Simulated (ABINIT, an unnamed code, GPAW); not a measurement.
One calculation of CuAu3, 3 ways

```xyz
4
Lattice="3.9800 0.0000 0.0000 0.0000 3.9800 0.0000 0.0000 0.0000 3.9800" Properties=species:S:1:pos:R:3 pbc="T T T"
Au    2.0776    1.9893   -0.0131
Au    1.9556   -0.0263    1.9586
Au    0.0194    1.9762    1.9259
Cu    0.0041    0.0183    0.0332
```

Atoms were shifted at random by some hundredths of an Å from the given cell, which wasn't relaxed again for these runs.

Alike in all runs: task single point; functional PBEsol; k mesh 7 × 7 × 7; occupations fermi-dirac, width 0.05 eV; no spin polarisation; no spin-orbit coupling. Pressure is positive in compression and, in plane waves, holds the error of the finite cutoff.

```json
{"program and potentials": "GPAW, PAW data sets generated for this functional", "plane-wave cutoff (eV)": "600", "notes": "11 valence electrons an atom on average; this data set often lies off other programs", "pressure (GPa)": "2.49", "largest force (eV/Å)": "0.690"}
{"program and potentials": "unnamed code, all-electron LAPW, scalar-relativistic", "plane-wave cutoff (eV)": "-", "notes": "-", "pressure (GPa)": "-0.39", "largest force (eV/Å)": "0.626"}
{"program and potentials": "ABINIT, PseudoDojo NC SR PBEsol v0.4.1 standard", "plane-wave cutoff (eV)": "1252", "notes": "19 valence electrons an atom on average", "pressure (GPa)": "-0.74", "largest force (eV/Å)": "0.621"}
```

Force on atom 1 (Au), eV/Å:

```tsv
program and potentials	x	y	z
GPAW, PAW data sets generated for this functional	-0.470	-0.103	-0.494
unnamed code, all-electron LAPW, scalar-relativistic	-0.425	-0.093	-0.449
ABINIT, PseudoDojo NC SR PBEsol v0.4.1 standard	-0.422	-0.092	-0.447
```

The pressure spans -0.74 (ABINIT, PseudoDojo NC SR PBEsol v0.4.1 standard) to 2.49 GPa (GPAW, PAW data sets generated for this functional), with all-electron results at -0.39.

The functional is the same throughout but for its coding, so the spread measures potentials, basis and numerics; runs on potential files found faulty are left out.

Wall times with 4 atoms in the input: PBEsol single point in the unnamed code, 6.7 min on 2 threads of Intel Xeon Platinum 8259CL (Skylake/Cascade Lake). The hosts were shared, and the unnamed code was a development build.
